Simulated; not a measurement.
## YN: the effect of functional

YN:

```
Y N
1.0
     0.00000    2.61220    2.61220
     2.61220    0.00000    2.61220
     2.61220    2.61220    0.00000
Y N
1 1
Direct
  0.00000 0.00000 0.00000
  0.25000 0.25000 0.25000
```

The cell comes from a database or a generator and needn't be the stable form of this composition.

The cell isn't the ideal one: volume scaled by 0.96.

Alike in all runs:

- Program: an electronic-structure code
- Task: single point
- Potentials or basis: all-electron LAPW, scalar-relativistic
- Cutoff: 281 eV (chosen from the basis error)
- Basis error allowed: 0.001 eV/atom
- k mesh: 9 × 9 × 9
- Occupations: fermi-dirac, width 0.05 eV
- Spin: no spin polarisation

```csv
functional,gap on the mesh (eV),pressure (GPa)
LDA,2.12,-2.7
PBEsol,?,?
r2SCAN,2.65,3.1
```

**Question.** What does the run with functional PBEsol give?

**Answer.** gap on the mesh 2.10 eV; pressure 0.1 GPa.

Caveats: an odd mesh through Γ misses points on the zone boundary, where band edges often lie.

Wall times with 2 atoms in the input: LDA single point, 15 s; PBEsol single point, 16 s; r2SCAN single point, 18 s. They ran on one thread of Arm Neoverse V1. This isn't a like-for-like benchmark. The hosts were shared, and the program was a development build.
